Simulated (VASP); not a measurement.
# Find the fault: TiAl, vacuum levels of a slab or layer

TiAl, slab, 4 atoms in the cell. RPBE; PAW potentials Ti_sv, Al (PBE set).

The run ends normally, but its results are wrong: energy higher by 69287.7 meV/atom; forces off by up to 1.763 eV/Å; face levels off by up to 2.152 eV.

The input:

INCAR:
```
SYSTEM = TiAl
PREC = Accurate
ENCUT = 360
EDIFF = 1E-6
ISMEAR = 1
SIGMA = 0.1
LREAL = .False.
LASPH = .True.
ALGO = Normal
NELM = 150
LWAVE = .False.
LCHARG = .False.
GGA = RP
KPAR = 4
LVHAR = .True.
LVACPOTAV = .True.
LDIPOL = .True.
IDIPOL = 1
DIPOL = 0.5 0.5 0.5
AMIN = 0.01
```

KPOINTS:
```
Automatic mesh
0
Gamma
  9 9 1
  0 0 0
```

POSCAR:
```
TiAl
1.0
    2.9029616945      0.0000000000      0.0000000000
   -1.4514808472      2.5140385736      0.0000000000
    0.0000000000      0.0000000000     22.0037304805
Ti Al
2 2
Direct
    0.0000000000      0.0000000000      0.4469504312
    0.0000000000      0.0000000000      0.6591487063
    0.3333333300      0.6666666700      0.3408512937
    0.3333333300      0.6666666700      0.5530495688
```

Commands:
```
cat potpaw_PBE.64/Ti_sv/POTCAR potpaw_PBE.64/Al/POTCAR > POTCAR
mpirun -np 4 vasp_std > vasp.out
```

## Answer

Cause: dipole correction along an axis in the plane. IDIPOL has to name the axis that points through the vacuum.

Changes that mend it:
```
- IDIPOL = 1
+ IDIPOL = 3
```

The working inputs serve as the yardstick here. Their own meshes and cutoffs needn't be converged.

Timing: 3 timed runs behind this took 18 s to 13 min of wall time each, on 4 MPI ranks of Intel Xeon Platinum 8259CL (Skylake/Cascade Lake). Among them: RPBE relaxation, 13 min. The hosts were shared, so the times are rough.
